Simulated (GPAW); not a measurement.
Runs of GPAW 26.7.0 on GaP. The structure is hexagonal, space group P6_3mc (No. 186). The conventional cell has a = 3.842 Å, b = 3.842 Å, c = 6.333 Å, α = 90.00°, β = 90.00°, γ = 120.00°. Ga (site symmetry 3m) has 4 P at 2.36 to 2.37 Å as nearest neighbours. Around P (site symmetry 3m) lie 4 Ga at 2.36 to 2.37 Å. Measurements of this composition are mostly on another form, of space group No. 216.

```tsv
task	level	potentials or basis	spin	cell	k mesh	cutoff (eV)	maxiter	band path	band points	spin axis theta (degrees)	spin axis phi (degrees)	other keys	gap on the mesh (eV)	pressure (GPa)	relaxed volume (Å³/atom)	largest force (eV/Å)
band structure	C09-vdW	GPAW PAW data sets (gpaw-data 1.2.1), pw	SOC, no magnetisation	as given	6 × 6 × 3	600	150	GMKGALHA,LM,KH	80	0	0	-	1.34	-	-	0.02
relaxation of cell and atoms	revPBE	the program's PAW data sets (release 1.2.1) made for this functional, pw	off	relaxed to -2 GPa	6 × 6 × 3	600	150	-	-	-	-	-	1.20	-2.0	-	0.01
single point	PBE	GPAW PAW data sets (gpaw-data 1.2.1), pw	off	as given	6 × 6 × 3	1200	50	-	-	-	-	several, not listed	1.41	4.6	-	0.01
relaxation of cell and atoms	PBE+D3(BJ)	GPAW PAW data sets (gpaw-data 1.2.1), pw	off	relaxed	6 × 6 × 3	600	150	-	-	-	-	-	1.36	-0.1	(c)	0.01
relaxation of cell and atoms	TPSS	GPAW PAW data sets (gpaw-data 1.2.1), pw	off	relaxed to 10 GPa	6 × 6 × 3	600	150	-	-	-	-	-	1.52	10.0	-	-
band structure	revPBE	the program's PAW data sets (release 1.2.1) made for this functional, pw	SOC, no magnetisation	as given	6 × 6 × 3	600	150	GMKGALHA,LM,KH	60	54.7	45	-	1.45	6.1	-	0.02
relaxation of cell and atoms	RPBE+D3	the program's PAW data sets (release 1.2.1) made for this functional, pw	off	relaxed	6 × 6 × 3	600	150	-	-	-	-	-	(a)	0.0	(b)	0.02
single point	PBE	GPAW PAW data sets (gpaw-data 1.2.1), pw	off	as given	10 × 10 × 6	600	50	-	-	-	-	several, not listed	(d)	4.5	-	0.01
relaxation of cell and atoms	TASK	GPAW PAW data sets (gpaw-data 1.2.1), pw	off	relaxed	6 × 6 × 3	600	150	-	-	-	-	-	2.14	0.0	21.51	0.02
band structure	PBE	GPAW PAW data sets (gpaw-data 1.2.1), pw	SOC, no magnetisation	as given	6 × 6 × 3	600	150	GMKGALHA,LM,KH	100	0	0	-	1.38	4.6	-	0.01
```

Alike in all rows: smearing fermi-dirac 0.05 eV.

Problem. Estimate the missing entries.

Solution. (a) 1.40; (b) 21.11; (c) 20.67; (d) 1.42.

Caveats: the data sets keep Ga 3d, Li 1s and Be 1s frozen, and some such compounds lay over 1.5 % in volume off other programs (some runs); an odd mesh through Γ misses points on the zone boundary, where band edges often lie (some runs); the real-space grid changes only in steps as the cell moves (some runs); spin-orbit coupling was added after a scalar SCF, so levels and gaps hold it while energy, forces, pressure and moments don't (some runs); this program's spin-orbit splittings come out too wide for heavy elements (some runs); the PAW data sets were made with another functional, which shifts forces and pressure a little (some runs).

A k mesh can miss the band edges, and rows without SOC leave out spin-orbit coupling on Ga.

Run times: 10 timed runs behind this (inputs of 4 atoms) took 14 s to 4.9 min of wall time each (median 50 s), on one thread of AMD EPYC 9R45 (Zen 5) or Intel Xeon Platinum 8488C (Sapphire Rapids). Among them: PBE single point (2 runs), 14 to 26 s each; C09-vdW band structure, 32 s; RPBE+D3 cell relaxation, 47 s; revPBE cell relaxation, 60 s; PBE band structure, 62 s; TASK cell relaxation, 4.9 min. The times give a sense of scale, and aren't a controlled comparison. The hosts were shared with other jobs.
